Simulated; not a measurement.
Crystal: LaBi.

```
Bi La
1.0
     0.00000    3.28250    3.28250
     3.28250    0.00000    3.28250
     3.28250    3.28250    0.00000
Bi La
1 1
Direct
  0.50000 0.50000 0.50000
  0.00000 0.00000 0.00000
```

- Program: an electronic-structure code
- Task: relaxation of cell and atoms
- Functional: r2SCAN
- Potentials or basis: built-in PAW
- Cutoff: 500 eV (not typed: the program's choice for these potentials)
- k mesh: 7 × 7 × 7
- Occupations: fermi-dirac, width 0.05 eV
- Spin: no spin polarisation

At the start: volume 35.37 Å³/atom.

Question: Where does the relaxation end?

Answer: It ends after 5 steps and the volume is 36.95 Å³/atom (+4.5 %); space group Fm-3m (No. 225, to 0.05 Å).

The path:
```csv
step,energy change (eV),largest force (eV/Å),volume (Å³)
1,0.0000,0.0000,70.74
2,-0.0123,0.0000,76.14
3,-0.0228,0.0000,74.07
4,-0.0229,0.0000,73.91
5,-0.0235,0.0000,73.91
```

Final structure:
```
Bi La
1.0
     0.00000    3.33083    3.33083
     3.33083    0.00000    3.33083
     3.33083    3.33083    0.00000
Bi La
1 1
Direct
  0.50000 0.50000 0.50000
  0.00000 0.00000 0.00000
```

Caveat: the magnetic or orbital state may not be the lowest; the plane-wave basis is chosen anew once the cell has moved, so the energies of steps on either side of that aren't comparable; the PAW data sets come from PBE, with cores solved anew for the run's functional, which leaves a small shift of forces and pressure.

The r2SCAN cell relaxation behind this (2 atoms in its input) needed 9.1 s of wall time on 2 threads of AMD EPYC 7B13 (Zen 3), with a peak memory of 0.65 GiB. The command was `dft run input.yaml --threads 2 --pin off --max-ram 5120MiB --backend cpu --events-out ev --progress --plain --runs-dir out`. The host was shared, and the program was a development build.
